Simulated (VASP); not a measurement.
The system is MgAl2C2.

```xyz
5
Lattice="3.3770 0.0000 0.0000 -1.6885 2.9246 0.0000 0.0000 0.0000 5.8170" Properties=species:S:1:pos:R:3 pbc="T T T"
Al    1.6885    0.9749    3.6222
Al    0.0000    1.9497    2.1948
Mg    0.0000    0.0000    0.0000
C     1.6885    0.9749    1.5438
C     0.0000    1.9497    4.2732
```

```yaml
Program: VASP 6.6.1
Task: single point
Functional: PBE
Potentials_or_basis: VASP PAW PBE potentials, release 64 (Al, Mg, C_s)
Cutoff: 900 eV
k_mesh: 8 × 8 × 4
Occupations: gaussian, width 0.02 eV
Spin: no spin polarisation
```

On this cell: pressure 2.9 GPa; largest force 3.083 eV/Å; band gap on the k mesh 1.66 eV, indirect (least direct gap 2.61 eV).

The same run follows on a disturbed copy (grid = ENCUT=900 k=8x8x4 ISMEAR=0 SIGMA=0.02 PREC=Accurate EDIFF=1e-08 LREAL=False ADDGRID=False LASPH=True; atoms moved at random, drawn with an rms of 0.1 Å):

```
Al Mg C
1.0
     3.37700    0.00000    0.00000
    -1.68850    2.92457    0.00000
     0.00000    0.00000    5.81700
Al Mg C
2 1 2
Direct
  0.62325 0.33114 0.63109
  0.35974 0.66622 0.38788
  0.98660 0.97646 0.99291
  0.65442 0.35942 0.28485
  0.32848 0.67722 0.73095
```

Question: What changes?

Answer: The energy moves by +97.5 meV/atom; pressure 8.3 GPa; largest force 5.402 eV/Å; band gap on the k mesh 1.38 eV, indirect (least direct gap 2.43 eV).

Forces in eV/Å, atoms in the order of the input:
```
Al   2.347 -0.081  2.769
Al  -3.597  1.443 -3.764
Mg  -0.075  0.141  0.743
C    1.980 -1.259 -0.371
C   -0.656 -0.244  0.623
```

Stress tensor (GPa, compression positive):
```
 9.78 -8.98  0.85
-8.98  6.78  0.73
 0.85  0.73  8.41
```

Caveats: forces of over 1 eV/Å show positions far from the minimum, so gaps and moduli don't describe the material at rest (some runs).

A k mesh can miss the band edges.

Of two timed runs behind this (PBE single point; inputs of 5 atoms), the shorter needed 86 s of wall time and the longer 3.8 min, on one MPI rank of Intel Xeon Platinum 8559C (Emerald Rapids). Launch command: `mpirun -np 1 vasp_std > vasp.out`. The hosts were shared with other jobs.
